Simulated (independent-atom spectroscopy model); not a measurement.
**MnSnO₃: photoelectron survey**

Material: MnSnO₃, density 6.122 g/cm³ (from a cell in the Crystallography Open Database). Simulated survey. Each area is atoms × Dirac-Hartree-Slater cross section × dipole angular factor (unpolarised light) × TPP-2M mean free path, with flat transmission and tabulated elemental binding energies, so there are no chemical shifts. The TPP-2M gap parameter is set to 0, which shortens the paths if the solid is an insulator. At this photon energy non-dipole terms are ignored and TPP-2M is extrapolated. Listed are full shells bound by more than 14 eV, with kinetic energy above 150 eV and area above 1 % of the strongest (a doublet is listed only if both partners pass the cuts on binding and kinetic energy, and then whole if its stronger partner passes 1 %); Auger lines and the 2s levels of N, O and F are left out, and shallow levels are bands in real solids.

Input settings:

```yaml
task: "xps"
elements: ["Mn", "Sn", "O"]
counts: [1, 1, 3]
density: 6.122   # g/cm^3
photon_energy: 9251.7   # eV
source_analyser_angle: 45   # deg
valence_electrons: 29
tpp_gap_parameter: 0.0   # eV
```

Conditions: photon energy 9251.7 eV, 45° between source and analyser.

| binding energy (eV) | assignment | relative intensity |
| --- | --- | --- |
| 47.2 | Mn 3p | 1.1 |
| 82.3 | Mn 3s | 1.9 |
| 83.6 | Sn 4p | 7.1 |
| 137.1 | Sn 4s | 3.9 |
| 484.9 | Sn 3d5/2 | 6.0 |
| 493.2 | Sn 3d3/2 | 4.3 |
| 532.0 | O 1s | 6.2 |
| 638.7 | Mn 2p3/2 | 5.4 |
| 649.9 | Mn 2p1/2 | 2.9 |
| 714.6 | Sn 3p3/2 | 23.7 |
| 756.5 | Sn 3p1/2 | 13.8 |
| 769.1 | Mn 2s | 12.2 |
| 884.7 | Sn 3s | 17.5 |
| 3929.0 | Sn 2p3/2 | 100.0 |
| 4156.0 | Sn 2p1/2 | 57.0 |
| 4465.0 | Sn 2s | 54.5 |
| 6539.0 | Mn 1s | 66.4 |
